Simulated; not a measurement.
Wanted: the native input for a run.

```
Task                : single point
Functional          : PBEsol
Potentials or basis : all-electron LAPW, scalar-relativistic
Cutoff              : 377 eV (chosen from the basis error)
Basis error allowed : 0.001 eV/atom
k mesh              : 7 × 7 × 7
Occupations         : fermi-dirac, width 0.05 eV
Spin                : no spin polarisation
```

Crystal: SrNbO3.

```
CELL_PARAMETERS angstrom
4.06969 0.00000 0.00000
0.00000 4.06969 0.00000
0.00000 0.00000 4.06969
ATOMIC_POSITIONS crystal
Nb 0.00000 0.00000 0.00000
Sr 0.50000 0.50000 0.50000
O 0.50000 0.00000 0.00000
O 0.00000 0.00000 0.50000
O 0.00000 0.50000 0.00000
```

The cell comes from a database or a generator and needn't be the stable form of this composition.

These files were run (other wordings do the same):

input.yaml

```yaml
crystal:
  lattice:
    - [4.0696897567, 0.0, 0.0]
    - [0.0, 4.0696897567, 0.0]
    - [0.0, 0.0, 4.0696897567]
  atoms:
    - { symbol: Nb, position: [0.0, 0.0, 0.0] }
    - { symbol: Sr, position: [0.5, 0.5, 0.5] }
    - { symbol: O, position: [0.5, 0.0, 0.0] }
    - { symbol: O, position: [0.0, 0.0, 0.5] }
    - { symbol: O, position: [0.0, 0.5, 0.0] }
kpoints:
  mp_grid: { grid: [7, 7, 7] }
scf:
  occupations: { method: fermi_dirac, width: 0.05 }
hamiltonian:
  xc: pbesol
  pseudopotentials: { kind: all_electron, lapw: { basis_error: 0.001 } }
output:
  forces: true
  stress: true
  eigenvalues: true
  populations: true
```

Potentials or basis: all-electron LAPW, scalar-relativistic.

Command:

```sh
$ dft run input.yaml --threads 4 --pin off --max-ram 12288MiB --backend cpu --events-out ev --progress --plain --runs-dir out
```

It gave:

```json
{
  "Pressure": "-6.8 GPa",
  "Band gap on the k mesh": "none (metal or under the smearing width)",
  "Loewdin charges": "Nb +1.01; Sr +1.76; O -0.81 e"
}
```

Caveat: the atomic charges don't sum to the cell's charge; an odd number of electrons without spin polarisation forces a metal; a magnetic or distorted state may lie lower.

Run time: 11 s on 4 threads of Arm Neoverse V1 (shared host), peak memory 0.54 GiB.
